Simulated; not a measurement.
# MoSe2: the cost of one run

Method: DFT PBEsol, scalar-relativistic, plane waves, PAW.

7 further runs of the same task are left out: 2 that didn't finish, 5 set aside as unsound or not needed.

## 1. The starting structure

Symmetry: R3m, No. 160, trigonal system. Conventional cell: a = 3.148 Å, b = 3.148 Å, c = 19.111 Å, α = 90.00°, β = 90.00°, γ = 120.00°. W (site symmetry 3m) has 6 S at 2.40 Å in its first shell of neighbours. S (site symmetry 3m) is surrounded by 3 W at 2.40 Å.

As a file:

```cif
data_structure
_symmetry_space_group_name_H-M 'R3m:H'
_symmetry_Int_Tables_number 160
_cell_length_a 3.1476
_cell_length_b 3.1476
_cell_length_c 19.1114
_cell_angle_alpha 90.000
_cell_angle_beta 90.000
_cell_angle_gamma 120.000
_cell_volume 163.98
loop_
_atom_site_label
_atom_site_type_symbol
_atom_site_symmetry_multiplicity
_atom_site_Wyckoff_symbol
_atom_site_fract_x
_atom_site_fract_y
_atom_site_fract_z
_atom_site_occupancy
W1 W 3 a 0.00000 0.00000 0.00067 1
S1 S 3 a 0.00000 0.00000 0.25204 1
S2 S 3 a 0.33333 0.66667 0.08266 1
```

This cell was relaxed beforehand with the same method: volume 18.22 Å³/atom, gap on the mesh 1.15 eV.

## 2. The film's bulk: MoSe2

Relaxed beforehand at this level: -5249.3451 eV/atom, gap on the mesh 0.95 eV.

```xyz
3
Lattice="0.0000 -1.8891 6.5652 1.6360 0.9446 6.5652 -1.6360 0.9446 6.5652" Properties=species:S:1:pos:R:3 pbc="T T T"
Mo    0.0000    0.0000    0.0026
Se    0.0000    0.0000   14.7953
Se    0.0000    0.0000   11.4696
```


## 3. The film's bulk on the base's lattice

The (001) plane of MoSe2 is fitted to the (001) plane of WS2, a strain of -3.8 % along x and -3.8 % along y; the third vector and the atoms relax.

input.yaml

```yaml
crystal:
  lattice:
    - [3.1476068045, 0.0, 0.0]
    - [-1.5738034023, 2.7259074538, 0.0]
    - [1.5738034023, 0.9086358179, 6.8779570358]
  atoms:
    - { symbol: Mo, position: [-0.0002614605, -0.0001307302, 0.0003921907] }
    - { symbol: Se, position: [0.4976078745, 0.2488039372, 0.2535881883] }
    - { symbol: Se, position: [0.8353202526, 0.4176601263, 0.7470196212] }
basis:
  ecutwfc: 420
kpoints:
  mp_grid: { grid: [9, 9, 4] }
hamiltonian:
  xc: pbesol
scf:
  occupations: { method: gaussian, width: 0.02 }
output:
  forces: true
  stress: true
  eigenvalues: true
relax:
  adjacent_minimum: "off"
  f_tol: 0.01
  max_steps: 50
  cell: { fix: [a, b, gamma], stress_tol: 0.1 }
```

Started as:

```console
$ dft run input.yaml --threads 2 --pin off --max-ram 5120MiB --backend cpu --events-out ev --progress --plain --runs-dir out
```

Q: Estimate wall time and peak memory on 2 threads of Intel Xeon 6975P-C (Granite Rapids), shared host.

About 21 s, with a peak of 0.45 GiB.
